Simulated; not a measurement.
Runs of the program on InTe. It takes space group Fm-3m (No. 225, cubic). The conventional cell has a = 6.160 Å, b = 6.160 Å, c = 6.160 Å, α = 90.00°, β = 90.00°, γ = 90.00°. Around Te (site symmetry m-3m) lie 6 In at 3.08 Å. Around In (site symmetry m-3m) lie 6 Te at 3.08 Å.

| task | level | cell | k mesh | cutoff (eV) | smearing | basis error allowed | gap on the mesh (eV) | pressure (GPa) | relaxed volume (Å³/atom) |
| --- | --- | --- | --- | --- | --- | --- | --- | --- | --- |
| phonons | LDA | as given | 6 × 6 × 6 | 215 | fermi-dirac 0.05 eV | 0.001 eV/atom | none | - | - |
| relaxation of cell and atoms | PBEsol+D4 | relaxed | 8 × 8 × 8 | - | fermi-dirac 0.05 eV | 0.001 eV/atom | - | 0.0 | (a) |
| elastic constants | PBEsol | as given | 6 × 6 × 6 | 215 | fermi-dirac 0.05 eV | 0.001 eV/atom | none | 0.0 | - |
| relaxation of cell and atoms | RPBE+D4 | relaxed | 8 × 8 × 8 | - | fermi-dirac 0.05 eV | 0.001 eV/atom | - | 0.0 | 29.40 |
| relaxation of cell and atoms | PBEsol+D3(BJ) | relaxed | 8 × 8 × 8 | - | fermi-dirac 0.05 eV | 0.001 eV/atom | - | 0.0 | 28.04 |
| single point | PBE | as given | 5 × 5 × 5 | 183 | fermi-dirac 0.03 eV | 0.002 eV/atom | none | (b) | - |
| elastic constants | LDA | as given | 6 × 6 × 6 | 215 | fermi-dirac 0.05 eV | 0.001 eV/atom | none | -1.4 | - |

Alike in all rows: potentials or basis all-electron LAPW, scalar-relativistic; no spin polarisation.

Problem. Estimate the missing entries.

Solution. (a) 28.56; (b) 2.7.

Caveats: the k mesh is thin for a metal, which can move the energy by tens of meV per atom (some runs); a metal's response needs a denser mesh (some runs); the elastic tensor has a negative eigenvalue, so either the cell is unstable as it stands or the mesh is too thin (some runs).

A k mesh can miss the band edges, and the runs leave out spin-orbit coupling on In, Te.

A gap of «none» marks a metal or a gap under the smearing width.

Wall times: PBE single point (2 atoms), 6.3 s; RPBE+D4 cell relaxation (2 atoms), 25 s; PBEsol+D4 cell relaxation (2 atoms), 26 s; PBEsol+D3(BJ) cell relaxation (2 atoms), 29 s; LDA phonon run, 32 s; PBEsol elastic-constant run (2 atoms), 63 s; LDA elastic-constant run (2 atoms), 63 s. They ran on one thread of Intel Xeon Platinum 8375C (Ice Lake). Launch command: `dft run input.yaml --threads 1 --pin off --max-ram 3072MiB --backend cpu --events-out ev --progress --plain --runs-dir out`. This isn't a like-for-like benchmark. The hosts were shared, and the program was a development build.
